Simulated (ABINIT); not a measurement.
The system is GaP.

```
CELL_PARAMETERS angstrom
3.84172 0.00000 0.00000
-1.92086 3.32703 0.00000
0.00000 0.00000 6.33293
ATOMIC_POSITIONS crystal
Ga 0.33333 0.66667 0.00005
Ga 0.66667 0.33333 0.50005
P 0.33333 0.66667 0.37395
P 0.66667 0.33333 0.87395
```

Measurements of this composition are mostly on another form, of space group No. 216.

* Program: ABINIT 10.8.3 (patched build)
* Task: relaxation of cell and atoms
* Functional: PBE
* Potentials or basis: JTH PAW PBE v2.0
* Cutoff: 408 eV
* k mesh: 6 × 6 × 3
* Occupations: fermi-dirac, width 0.05 eV
* Spin: no spin polarisation

At the start: pressure 2.7 GPa; volume 20.24 Å³/atom.

Where does the relaxation end?

Over 10 steps the energy falls by 5.4 meV/atom and the volume is 20.90 Å³/atom (+3.3 %); space group P6_3mc (No. 186, to 0.05 Å).

The path:
```
step  energy change (eV)  largest force (eV/Å)  pressure (GPa)  volume (Å³)
   1              0.0000                0.0060            2.66        80.94
   2             -0.0095                0.0014            1.95        81.60
   3             -0.0210                0.0565            0.08        83.53
   4             -0.0144                0.2578           -0.24        83.85
   5             -0.0212                0.0468            0.05        83.56
   6             -0.0212                0.0396            0.04        83.56
   7             -0.0214                0.0005            0.00        83.60
   8             -0.0214                0.0002            0.00        83.60
   9             -0.0214                0.0005            0.00        83.60
  10             -0.0214                0.0001            0.00        83.60
```

Final structure:
```yaml
crystal:
  lattice:
    - [3.88436, 0.00000, 0.00000]
    - [-1.94218, 3.36395, 0.00000]
    - [0.00000, 0.00000, 6.39784]
  atoms:
    - { symbol: Ga, position: [0.33333, 0.66667, 0.99996] }
    - { symbol: Ga, position: [0.66667, 0.33333, 0.49996] }
    - { symbol: P, position: [0.33333, 0.66667, 0.37404] }
    - { symbol: P, position: [0.66667, 0.33333, 0.87404] }
```

Caveat: an odd mesh through Γ misses points on the zone boundary, where band edges often lie.

Time and hardware: the PBE cell relaxation behind this (4 atoms in its input) took 5.9 min of wall time on one thread of Arm Neoverse N1. Command: `abinit run.abi > log 2>&1`. The host was shared with other jobs, which can slow a run.
